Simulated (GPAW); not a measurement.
# AgI (Fm-3m) in GPAW: reference runs

How does AgI come out in PBEsol? The cell is run as given.

All numbers are computed with GPAW 26.7.0; they aren't measurements. Logs are shortened: lines on timing, memory, paths and dates and some standing lists are left out, and cuts for length are marked. The log counts tension as positive stress, the text compression.

## 1. The structure

It takes space group Fm-3m (No. 225, cubic). Conventional cell: a = 6.169 Å, b = 6.169 Å, c = 6.169 Å, α = 90.00°, β = 90.00°, γ = 90.00°. I (site symmetry m-3m) is surrounded by 6 Ag at 3.08 Å. Around Ag (site symmetry m-3m) lie 6 I at 3.08 Å.

Measurements of this composition are mostly on another form, of space group No. 229.

## 2. Single point, PBEsol

Contents of run.py:

```python
from ase import Atoms
from ase.dft.bandgap import bandgap
from ase.io import write
from ase.units import GPa
from gpaw import GPAW, PW, setup_paths

setup_paths.insert(0, '.')

atoms = Atoms(['I', 'Ag'],
              cell=[[0.0, 3.0845, 3.0845],
                    [3.0845, 0.0, 3.0845],
                    [3.0845, 3.0845, 0.0]],
              scaled_positions=[[0.5, 0.5, 0.5],
                                [0.0, 0.0, 0.0]],
              pbc=True)

calc = GPAW(mode=PW(600),
            xc='PBEsol',
            kpts={'size': (8, 8, 8), 'gamma': True},
            occupations={'name': 'fermi-dirac', 'width': 0.05},
            nbands=23,
            convergence={'density': 1e-05, 'energy': 1e-05},
            maxiter=150,
            txt='gpaw.txt')
atoms.calc = calc
energy = atoms.get_potential_energy()
forces = atoms.get_forces()
stress = atoms.get_stress()
calc.write('gs.gpw')
write('result.traj', atoms)
print(f'Energy: {energy:.6f} eV')
print('Forces (eV/A):')
print(forces.round(4))
print('Stress (GPa):', (stress / GPa).round(3))
print('Fermi level:', round(calc.get_fermi_level(), 4), 'eV')
print(f'Gap: {bandgap(calc)[0]:.4f} eV, direct: {bandgap(calc, direct=True)[0]:.4f} eV')
```

Potentials or basis: PAW data sets generated in the run's folder for this functional, pw.

The run is started by

```console
$ gpaw-setup -f PBEsol Ag I
$ OMP_NUM_THREADS=1 python run.py
```

gpaw.txt:

```text
__  _  _
 | _ |_)|_||  |
 |__||  | ||/\| - 26.7.0

Input parameters:
  mode=PW(ecut=600.0),
  convergence={'density': 1e-05, 'energy': 1e-05},
  kpts=MonkhorstPack(size=(8, 8, 8), gamma=True),
  maxiter=150,
  nbands=23,
  occupations=Occupations(name='fermi-dirac', width=0.05),
  xc=XC(name='PBEsol')

Diagonalizing LCAO Hamiltonian
Converting LCAO to pw mode

                I

       Ag

Atoms  # Å, Bohr magnetons
|   | symbol |        x |        y |        z |    initial magnetic moments |
|---|--------|----------|----------|----------|-----------------------------|
| 0 |      I | 3.084500 | 3.084500 | 3.084500 | ( 0.0000,  0.0000,  0.0000) |
| 1 |     Ag | 0.000000 | 0.000000 | 0.000000 | ( 0.0000,  0.0000,  0.0000) |

Unit cell  # Å
| periodic |        x |        y |        z |  lengths |    angles |
|----------|----------|----------|----------|----------|-----------|
|      yes | 0.000000 | 3.084500 | 3.084500 | 4.362142 | 60.000000 |
|      yes | 3.084500 | 0.000000 | 3.084500 | 4.362142 | 60.000000 |
|      yes | 3.084500 | 3.084500 | 0.000000 | 4.362142 | 60.000000 |

Number of symmetries: 48
Symmetry operations  # r_c * U_cc + t_c -> r_c
|    | kind |            matrix            |
|----|------|------------------------------|
|  0 |  σ   |  1, 0, 0,  1, 0,-1,  1,-1, 0 |
|  1 |  C2  |  1, 0, 0,  1,-1, 0,  1, 0,-1 |
|  2 |  E   |  1, 0, 0,  0, 1, 0,  0, 0, 1 |
|  3 |  σ   |  1, 0, 0,  0, 0, 1,  0, 1, 0 |
|  4 |  C4  |  1, 0,-1,  1, 0, 0,  1,-1, 0 |
|  5 |  S6  |  1, 0,-1,  1,-1, 0,  1, 0, 0 |
|  6 |  σ   |  1, 0,-1,  0, 1,-1,  0, 0,-1 |
|  7 |  C3  |  1, 0,-1,  0, 0,-1,  0, 1,-1 |
|  8 |  S6  |  1,-1, 0,  1, 0, 0,  1, 0,-1 |
|  9 |  C4  |  1,-1, 0,  1, 0,-1,  1, 0, 0 |
| 10 |  C3  |  1,-1, 0,  0,-1, 1,  0,-1, 0 |
| 11 |  σ   |  1,-1, 0,  0,-1, 0,  0,-1, 1 |
| 12 |  σ   |  0, 1, 0,  1, 0, 0,  0, 0, 1 |
| 13 |  C4  |  0, 1, 0,  0, 1,-1, -1, 1, 0 |
| 14 |  C3  |  0, 1, 0,  0, 0, 1,  1, 0, 0 |
| 15 |  S6  |  0, 1, 0, -1, 1, 0,  0, 1,-1 |
| 16 |  C2  |  0, 1,-1,  1, 0,-1,  0, 0,-1 |
| 17 |  σ   |  0, 1,-1,  0, 1, 0, -1, 1, 0 |
| 18 |  S4  |  0, 1,-1,  0, 0,-1,  1, 0,-1 |
| 19 |  C4  |  0, 1,-1, -1, 1, 0,  0, 1, 0 |
| 20 |  C3  |  0, 0, 1,  1, 0, 0,  0, 1, 0 |
| 21 |  σ   |  0, 0, 1,  0, 1, 0,  1, 0, 0 |
| 22 |  S6  |  0, 0, 1,  0,-1, 1, -1, 0, 1 |
| 23 |  C4  |  0, 0, 1, -1, 0, 1,  0,-1, 1 |
| 24 |  S4  |  0, 0,-1,  1, 0,-1,  0, 1,-1 |
| 25 |  C3  |  0, 0,-1,  0, 1,-1,  1, 0,-1 |
| 26 |  C2  |  0, 0,-1,  0,-1, 0, -1, 0, 0 |
| 27 |  S6  |  0, 0,-1, -1, 0, 0,  0,-1, 0 |
| 28 |  S4  |  0,-1, 1,  1,-1, 0,  0,-1, 0 |
| 29 |  C4  |  0,-1, 1,  0, 0, 1, -1, 0, 1 |
| 30 |  C2  |  0,-1, 1,  0,-1, 0,  1,-1, 0 |
| 31 |  σ   |  0,-1, 1, -1, 0, 1,  0, 0, 1 |
| 32 |  C3  |  0,-1, 0,  1,-1, 0,  0,-1, 1 |
| 33 |  S6  |  0,-1, 0,  0, 0,-1, -1, 0, 0 |
| 34 |  S4  |  0,-1, 0,  0,-1, 1,  1,-1, 0 |
| 35 |  C2  |  0,-1, 0, -1, 0, 0,  0, 0,-1 |
| 36 |  C2  | -1, 1, 0,  0, 1, 0,  0, 1,-1 |
| 37 |  S6  | -1, 1, 0,  0, 1,-1,  0, 1, 0 |
| 38 |  S4  | -1, 1, 0, -1, 0, 1, -1, 0, 0 |
| 39 |  C3  | -1, 1, 0, -1, 0, 0, -1, 0, 1 |
| 40 |  S6  | -1, 0, 1,  0, 0, 1,  0,-1, 1 |
| 41 |  C2  | -1, 0, 1,  0,-1, 1,  0, 0, 1 |
| 42 |  C3  | -1, 0, 1, -1, 1, 0, -1, 0, 0 |
| 43 |  S4  | -1, 0, 1, -1, 0, 0, -1, 1, 0 |
| 44 |  C2  | -1, 0, 0,  0, 0,-1,  0,-1, 0 |
| 45 |  i   | -1, 0, 0,  0,-1, 0,  0, 0,-1 |
| 46 |  σ   | -1, 0, 0, -1, 1, 0, -1, 0, 1 |
| 47 |  C2  | -1, 0, 0, -1, 0, 1, -1, 1, 0 |

BZ-sampling:
  Number of BZ points: 512
  Number of IBZ points: 29

  Monkhorst-Pack size: [8, 8, 8]
  Monkhorst-Pack shift: [0.0625, 0.0625, 0.0625]

K-points  # in reciprocal-cell coordinates
|     |                                coordinates |     weight |
|-----|--------------------------------------------|------------|
|   0 | (  0.00000000,   0.00000000,   0.00000000) | 0.00195312 |
|   1 | (  0.12500000,   0.12500000,   0.00000000) | 0.01171875 |
|   2 | (  0.12500000,   0.12500000,   0.12500000) | 0.01562500 |
|   3 | (  0.25000000,   0.12500000,   0.12500000) | 0.02343750 |
|   4 | (  0.25000000,   0.25000000,   0.00000000) | 0.01171875 |
|   5 | (  0.25000000,   0.25000000,   0.12500000) | 0.04687500 |
|   6 | (  0.25000000,   0.25000000,   0.25000000) | 0.01562500 |
|   7 | (  0.37500000,   0.25000000,  -0.37500000) | 0.04687500 |
|   8 | (  0.37500000,   0.25000000,   0.12500000) | 0.04687500 |
|   9 | (  0.37500000,   0.25000000,   0.25000000) | 0.04687500 |
| ... |                                            |            |
|  28 | (  0.50000000,   0.50000000,   0.50000000) | 0.00781250 |

Plane wave coefficients: 1972
Cutoff: 600.0 eV

Spin-components: 1 (collinear spins)
Bands:           23
Projectors:      11
Spin-degeneracy: 2
Datatype:        complex128

Parallelization:
  kpt:    1
  domain: 1
  band:   1

Density:
  Valence electrons: 24.0
  Components: 1
  Grid points: [25 25 25]
  Charge: 0.0  # |e|

Potential:
  Grid points: [25 25 25]

species:
  I:
    name:    Iodine
    Z:       53.0
    valence: 7
    core:    46
    charge:  0.0  # [|e|]
    compensation charges:
      type: gauss
      rc: 0.37  # [Å]
      lmax: 2
    cutoffs:
      filter: 2.06  # [Å]
      core: 2.90  # [Å]
    projectors
    | kind |    occ | energy [eV] | rcut [Å] |
    |------|--------|-------------|----------|
    |   5s |  2.000 |     -17.423 |    1.164 |
    |   5p |  5.000 |      -7.100 |    1.164 |
    |    s |        |       9.788 |    1.164 |
    |    p |        |      20.112 |    1.164 |
    |    d |        |       0.000 |    1.164 |

    Using partial waves for I as LCAO basis

  Ag:
    name:    Silver
    Z:       47.0
    valence: 17
    core:    30
    charge:  0.0  # [|e|]
    compensation charges:
      type: gauss
      rc: 0.40  # [Å]
      lmax: 2
    cutoffs:
      filter: 2.35  # [Å]
      core: 2.19  # [Å]
    projectors
    | kind |    occ | energy [eV] | rcut [Å] |
    |------|--------|-------------|----------|
    |   5s |  1.000 |      -4.417 |    1.286 |
    |   4p |  6.000 |     -58.524 |    1.328 |
    |   5p |  0.000 |      -0.670 |    1.328 |
    |   4d | 10.000 |      -7.455 |    1.180 |
    |    s |        |      22.795 |    1.286 |
    |    d |        |      19.756 |    1.180 |

    Using partial waves for Ag as LCAO basis

Reference energy: -337988.967860  # eV

eigensolver:
  PPCG
  Converge bands: occupied
  niter=2

density mixing:
  MSR1-Mixer
  Pratt-step length: 0.05
  Maximum mixing coefficient: 0.75
  Old densities: 10
  SVD Regularization: 0.005
  Good broyden scale: 1.0
  Trust region scale: 1.0
  Backstep threshold: 4.0
  History deletion threshold: 6.0
  Fourier metric: weight=20.0, sigma=0.015

occupation numbers:
  Fermi-Dirac:
    width: 0.0500  # eV

poisson solver:
  ecut: 4800.0  # eV

xc functional:
  name: PBEsol with 2 nearest neighbor stencil

convergence criteria:
- Maximum integral of absolute [dens]ity change: 1e-05 electrons / valence electron
- Maximum [total energy] change in last 3 cyles: 1e-05 eV / valence electron
- Maximum integral of absolute [eigenst]ate change: 4e-08 eV^2 / valence electron
maximum number of iterations: 150

SCF iterations
|iter     | |      energy | eigst |  dens |
|---------|-|-------------|-------|-------|
|iter:   1| |   -5.478974 | -0.84 |       |
|iter:   2| |   -5.456828 | -3.09 | -1.66 |
|iter:   3| |   -5.393121 | -2.67 | -1.70 |
|iter:   4| |   -5.391707 | -4.01 | -2.05 |
|iter:   5| |   -5.391493 | -4.37 | -2.38 |
|iter:   6| |   -5.391504c| -6.13 | -3.39 |
|iter:   7| |   -5.391506c| -7.18 | -3.81 |
|iter:   8| |   -5.391506c| -7.86c| -4.74 |
|iter:   9| |   -5.391506c| -8.64c| -5.42c|

Converged in 9 steps
Energy contributions relative to reference atoms: (reference = -337988.967860)

Energy contributions:
  Kinetic:           2.866357
  Coulomb:          -3.559228
  Zero:              0.062535
  External:          0.000000
  Xc:               -4.761146
  Entropy:          -0.000046
  Spinorbit:         0.000000
  ----------------------------
  Free energy:      -5.391529
  Extrapolated:     -5.391506

dipole moment: (-18.958180, -18.958180, -18.958180)  # |e|*Ang

Fermi level: 4.637
Eigenvalues  # (at kpt = [0.000, 0.000, 0.000])
| band index |      eig [eV] | occ [0-2] |
|------------|---------------|-----------|
|          0 |       -49.664 |     2.000 |
|        ... |               |           |
|          4 |         1.175 |     2.000 |
|          5 |         1.175 |     2.000 |
|          6 |         1.219 |     2.000 |
|          7 |         1.219 |     2.000 |
|          8 |         1.219 |     2.000 |
|          9 |         2.974 |     2.000 |
[... 8 lines left out ...]
|         18 |        13.719 |     0.000 |
|         19 |        13.719 |     0.000 |
|        ... |               |           |
|         22 |        18.203 |     0.000 |

Gap: 0.619 eV
Transition (v -> c):
  (s=0, k=28, n=11, [0.50, 0.50, 0.50]) -> (s=0, k=24, n=12, [0.50, 0.50, 0.00])
Direct/indirect transitions are different
Direct gap: 2.144 eV
Transition at: (s=0, k=0, n=11, [0.00, 0.00, 0.00])

Forces  # eV/Ang
|        x |        y |        z |
|----------|----------|----------|
| -0.00000 | -0.00000 | -0.00000 |  # I    0
|  0.00000 |  0.00000 |  0.00000 |  # Ag   1

Stress tensor  # eV/Ang^3
|         x |         y |         z |
|-----------|-----------|-----------|
|  0.019499 | -0.000000 | -0.000000 |
| -0.000000 |  0.019499 | -0.000000 |
| -0.000000 | -0.000000 |  0.019499 |

# Writing to gs.gpw (mode='')
```

It took 20 s on 1 thread of AMD EPYC 7R43 (Zen 3), shared host; peak memory 0.17 GiB.

Results:

* Free energy: -5.3915 eV
* Pressure: -3.1 GPa
* Band gap on the k mesh: 0.62 eV, indirect (least direct gap 2.14 eV)

Levels at points of the mesh, in eV from the valence-band top:
```csv
k point,band 9,band 10,band 11,band 12,band 13,band 14,band 15,band 16
"(0.00, 0.00, 0.00)",-3.06,-1.31,-1.31,-1.31,0.84,8.14,8.14,8.14
"(0.50, 0.50, 0.00)",-2.78,-2.62,-2.36,-2.36,0.62,5.55,9.06,9.80
"(0.50, 0.50, 0.50)",-2.86,-2.54,0.00,0.00,3.27,5.31,5.31,5.79
```

Caveat: spin-orbit coupling is left out, which moves the levels of the heavy elements. A hybrid or GW would open this gap; PBEsol tends to underestimate it.
